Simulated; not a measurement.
Wanted: the native input for a run.

```yaml
Task: relaxation of cell and atoms
Functional: PBEsol
Dispersion: D4
Potentials_or_basis: built-in PAW
Cutoff: "420 eV (not typed: the program's choice for these potentials)"
k_mesh: 8 × 8 × 5
Occupations: fermi-dirac, width 0.05 eV
Spin: collinear spin, ferromagnetic start
Starting_moments: "[0.0, 0.0, 1.0, 1.0] μB"
```

The system is NiSe (Sederholmite).

```
CELL_PARAMETERS angstrom
3.66130 0.00000 0.00000
-1.83065 3.17078 0.00000
0.00000 0.00000 5.35620
ATOMIC_POSITIONS crystal
Se 0.66667 0.33333 0.75000
Se 0.33333 0.66667 0.25000
Ni 0.00000 0.00000 0.50000
Ni 0.00000 0.00000 0.00000
```

One way to write it, as run:

input.yaml

```yaml
crystal:
  lattice:
    - [3.6613, 0.0, 0.0]
    - [-1.83065, 3.1707788109, 0.0]
    - [0.0, 0.0, 5.3562]
  atoms:
    - { symbol: Se, position: [0.6666666667, 0.3333333333, 0.75] }
    - { symbol: Se, position: [0.3333333333, 0.6666666667, 0.25] }
    - { symbol: Ni, position: [0.0, 0.0, 0.5], spin: 1.0 }
    - { symbol: Ni, position: [0.0, 0.0, 0.0], spin: 1.0 }
hamiltonian:
  xc: pbesol
  pseudopotentials: { kind: paw }
  dispersion: d4
magnetization:
  spin_polarized: true
kpoints:
  mp_grid: { grid: [8, 8, 5] }
scf:
  occupations: { method: fermi_dirac, width: 0.05 }
output:
  forces: true
  stress: true
relax:
  f_tol: 0.01
  max_steps: 40
  cell: { stress_tol: 0.05 }
```

Potentials or basis: built-in PAW.

Run with:

```bash
$ dft run input.yaml --threads 2 --pin off --max-ram 5632MiB --backend cpu --events-out ev --progress --plain --runs-dir out
```

It gave:

```
Relaxed volume                         : 14.49 Å³/atom
Relaxed cell                           : a = 3.621 Å, b = 3.621 Å, c = 5.105 Å, α = 90.00°, β = 90.00°, γ = 120.00°
Space group after relaxing (to 0.05 Å) : P6_3/mmc (No. 194)
Energy gained by relaxing              : 33.7 meV/atom
Ionic steps                            : 5
Pressure after relaxing                : 0.0 GPa
Net moment                             : 0.00 μB per cell
Absolute moment                        : 0.00 μB per cell
```

Caveat: the plane-wave basis is chosen anew once the cell has moved, so the energies of steps on either side of that aren't comparable; the PAW data sets come from PBE, with cores solved anew for the run's functional, which leaves a small shift of forces and pressure; the starting moments weren't kept.

Wall time 18 s on 2 threads of Intel(R) Xeon(R) Platinum 8488C (Sapphire Rapids) (shared host), peak memory 0.51 GiB.
